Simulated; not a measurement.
A run on AlCu3 that went wrong

The input below was meant for crystalline AlCu3, with PBE, plane waves and PAW.

```yaml
crystal:
  lattice:
    - [4.1725144, 0.0, 0.0]
    - [0.0, 5.10701746, 0.0]
    - [0.0, 0.0, 4.51171531]
  atoms:
    - { symbol: Al, position: [0.0, 0.0, 0.66111] }
    - { symbol: Al, position: [0.5, 0.5, 0.33889] }
    - { symbol: Cu, position: [0.0, 0.5, 0.66267495] }
    - { symbol: Cu, position: [0.5, 0.0, 0.33732505] }
    - { symbol: Cu, position: [0.0, 0.25094031, 0.16006468] }
    - { symbol: Cu, position: [0.0, 0.74905969, 0.16006468] }
    - { symbol: Cu, position: [0.5, 0.24905969, 0.83993532] }
    - { symbol: Cu, position: [0.5, 0.75094031, 0.83993532] }
basis:
  ecutwfc: 420
kpoints:
  mp_grid: { grid: [1, 1, 1] }
hamiltonian:
  xc: pbe
scf:
  occupations: { method: gaussian, width: 0.1 }
output:
  forces: true
  stress: true
  eigenvalues: true
```

Command:

```bash
dft run input.yaml --threads 2 --pin off --max-ram 5120MiB --backend cpu --events-out ev --progress --plain --runs-dir out
```

From the log (HF is the Harris–Foulkes energy, dr2 the density residual in eV):

```text
Pseudopotential: Al, paw, valence charge 3, recommended cutoff 420 eV (normal)
Pseudopotential: Cu, paw, valence charge 19, recommended cutoff 420 eV (normal)
Crystal: 8 atoms, lattice volume = 96.141 Å³
Basis set: ecut = 420 eV, 1875 PW (Γ), exchange–correlation on 60×72×64 points (8 copies of the dense FFT grid, shifted against one another)
Bands: 72, of which v1, the nominal top of the filled ones, is band 60 counted from 1 (59 counted from 0)
Symmetry: 8 space group operations
Space group: Pmmn (ITA 59), of the structure as read, at distance tolerance 4.6e-5 Å
k-points: 1
Initial density: superposition of atomic densities, corrected by the library's trained network
SCF iter   1: HF=-40824.736065 eV  Δρ=2.14e-2  dr2=2.26e-1
SCF iter   2: HF=-40824.694532 eV  Δρ=1.06e-2  dr2=5.58e-2
SCF iter   3: HF=-40824.683806 eV  Δρ=6.45e-3  dr2=2.65e-2
SCF iter   4: HF=-40824.678283 eV  Δρ=1.04e-3  dr2=8.90e-4
automatic band count: iteration 4 solves 69 bands in place of 72: the levels show a gap, and the empty bands left out lie too high to hold charge; the band table lists the bands solved (type scf.n_extra_bands for more)
   ...
SCF iter   7: HF=-40824.678398 eV  Δρ=4.10e-5  dr2=1.18e-6
SCF iter   8: HF=-40824.678398 eV  Δρ=2.12e-5  dr2=3.16e-7
SCF iter   9: F=-40824.678398 eV  HF=-40824.678398 eV  Δρ=2.55e-6  dr2=6.77e-9
SCF 1 converged in 9 iterations: F = -40824.678398 eV  dr2 = 6.77e-9
SCF converged after 9 iterations
Free energy (F): -40824.678398 eV
E sigma→0 (E₀):  -40824.678398 eV
Fermi energy:    16.135028 eV
--- Forces (eV/Å), atoms counted from 1 ---
  atom   1  Al    -0.00000000     0.00000000    -0.27809591
  atom   2  Al     0.00000000     0.00000000     0.27809591
  atom   3  Cu     0.00000000     0.00000000     0.10308652
  atom   4  Cu    -0.00000000     0.00000000    -0.10308652
  atom   5  Cu     0.00000000    -0.06132501    -0.50780643
  atom   6  Cu    -0.00000000     0.06132501    -0.50780643
  atom   7  Cu    -0.00000000     0.06132501     0.50780643
  atom   8  Cu     0.00000000    -0.06132501     0.50780643
--- Stress (GPa, compression-positive) ---
       -6.676247       0.000000      -0.000000
        0.000000      11.292569      -0.000000
       -0.000000      -0.000000      18.810299
  P = ⅓ Tr σ = 7.8089 GPa (78.089 kbar)
```

**Question.** The run finished without an error. What is wrong all the same?

**Answer.** The fault is one k-point for a metal. One point can't sample a Fermi surface. The cure is a converged mesh.

Mended input, as a difference:

```diff
 kpoints:
-  mp_grid: { grid: [1, 1, 1] }
+  mp_grid: { grid: [8, 8, 8] }
```

Result of the mended run: a pressure of 5.79 GPa, a largest force of 0.060 eV/Å, no gap. The faulty run's energy lay 355 meV per atom higher.

The mended run took 44 s on 2 threads of AMD EPYC (Zen 3) (shared host), peak memory 0.83 GiB.